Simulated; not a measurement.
YSb:

```
Sb Y
1.0
     0.00000    3.09500    3.09500
     3.09500    0.00000    3.09500
     3.09500    3.09500    0.00000
Sb Y
1 1
Direct
  0.00000 0.00000 0.00000
  0.50000 0.50000 0.50000
```

- Program: an electronic-structure code
- Task: single point
- Functional: PBEsol
- Potentials or basis: all-electron LAPW, scalar-relativistic
- Cutoff: 182 eV (chosen from the basis error)
- Basis error allowed: 0.001 eV/atom
- k mesh: 8 × 8 × 8
- Occupations: fermi-dirac, width 0.05 eV
- Spin: no spin polarisation

On this cell: pressure -2.1 GPa; largest force zero by symmetry; band gap on the k mesh none (metal or under the smearing width).

The same run follows on a disturbed copy (atoms moved at random, drawn with an rms of 0.05 Å):

```
Sb Y
1.0
     0.00000    3.09500    3.09500
     3.09500    0.00000    3.09500
     3.09500    3.09500    0.00000
Sb Y
1 1
Direct
  0.99456 0.00094 0.99519
  0.50423 0.49907 0.50558
```

Task: What changes?

Result: The energy (extrapolated to zero smearing) moves by +6.1 meV/atom; pressure -2.0 GPa; largest force 0.339 eV/Å; band gap on the k mesh none (metal or under the smearing width).

Forces on the atoms (eV/Å):
```
Sb   0.123  0.294  0.113
Y   -0.123 -0.294 -0.113
```

Stress tensor (GPa, compression positive):
```
-2.10 -0.05 -0.02
-0.05 -1.87 -0.04
-0.02 -0.04 -2.11
```

Cost: of two timed runs behind this (PBEsol single point; inputs of 2 atoms), the shorter took 9.2 s of wall time and the longer 2.1 min, on one thread of Arm Neoverse V1. Launch command: `dft run input.yaml --threads 1 --pin off --max-ram 3072MiB --backend cpu --events-out ev --progress --plain --runs-dir out`. The hosts were shared, so the times are rough. The program was a development build.
